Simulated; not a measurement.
HgO: equation of state with PBE

HgO:

```xyz
2
Lattice="-1.1624 2.5809 1.2858 1.5170 -2.9997 2.2752 1.5789 3.2493 -1.9422" Properties=species:S:1:pos:R:3 pbc="T T T"
Hg    3.0925    0.2570    0.3357
O     0.2720    2.8364    0.2744
```

- Program: an electronic-structure code
- Task: equation of state
- Functional: PBE
- Potentials or basis: PseudoDojo standard
- Cutoff: 1143 eV
- Density cutoff: 4572 eV
- k mesh: 10 × 10 × 9
- Occupations: fermi-dirac, width 0.05 eV
- Spin: no spin polarisation

- Equilibrium volume: outside the volumes run

Energy against volume, from the lowest point:
```
volume (Å³/atom)  energy (meV/atom)
          14.628             405.65
          14.940             316.81
          15.251             237.58
          15.562             167.05
          15.873             104.42
          16.185              48.95
          16.496               0.00
```

All runs of the series together: 5.3 min on 2 threads of Intel(R) Xeon(R) Platinum 8375C CPU @ 2.90GHz (Ice Lake), on a shared host.

Spin-orbit coupling is left out, which matters for the levels of Hg.
